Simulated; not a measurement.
Al2O3 with Br replacing O: what each run costs

Al2O3 with Br replacing O, cell charge +1. Cell: 40 atoms, space group C2, a = 6.953 Å, b = 8.667 Å, c = 8.588 Å, α = 47.52°, β = 66.83°, γ = 65.64°.

All runs are DFT with the program on 1 thread of Arm Neoverse V1 (aarch64; 8 cores open to the job, memory cap 3.0 GiB, no GPU), a shared host.

Q: Rank the runs by wall time, shortest first.
A. single point at relaxed positions, r2SCAN, 500 eV, 3×3×3 k-points, smearing 0.01 eV
B. relaxation of the ions, PBE, 420 eV, 3×3×3 k-points, smearing 0.01 eV
C. single point, PBE, 420 eV, 3×3×3 k-points, smearing 0.01 eV

A: C (1.9 min, 0.82 GiB), A (3.5 min, 1.6 GiB), B (6.7 min, 0.91 GiB).
